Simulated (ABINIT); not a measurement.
Crystal: ZrO2.

```
Zr O
1.0
     3.59610    0.00000    0.00000
     0.00000    3.59610    0.00000
     0.00000    0.00000    5.17700
Zr O
2 4
Direct
  0.50000 0.50000 0.50000
  0.00000 0.00000 0.00000
  0.50000 0.00000 0.79700
  0.50000 0.00000 0.29700
  0.00000 0.50000 0.70300
  0.00000 0.50000 0.20300
```

Program: ABINIT 10.8.3 (patched build). Alike in all runs: no spin polarisation; cell as given; smearing fermi-dirac 0.05 eV.

Order these runs on this cell by their pressure, lowest first.
A. level r2SCAN; potentials or basis JTH PAW PBE v2.0; k mesh 3 × 3 × 2; cutoff (eV) 762; fine-grid cutoff 1360.57 eV; mesh quality coarse
B. level PBEsol; potentials or basis JTH PAW PBE v2.0; k mesh 4 × 4 × 3; cutoff (eV) 626; fine-grid cutoff 1224.51 eV; mesh quality coarse
C. level LDA-PZ; potentials or basis JTH PAW LDA v2.0; k mesh 7 × 7 × 5; cutoff (eV) 626; fine-grid cutoff 1224.51 eV; mesh quality not flagged

C (-8.0 GPa), B (-2.5 GPa), A (0.6 GPa).

Caveats: some runs use coarse meshes; the PAW data sets were made with another functional, which shifts forces and pressure a little (some runs).

Runs at the PBE level aren't shown here.

Wall time of the runs with 6 atoms in the input: PBEsol single point, 40 s; r2SCAN single point, 69 s; LDA-PZ band structure, 4.1 min. They ran on one thread of Arm Neoverse V2. Launch command: `abinit run.abi > log 2>&1`. The times give a sense of scale, and aren't a controlled comparison. The hosts were shared with other jobs.
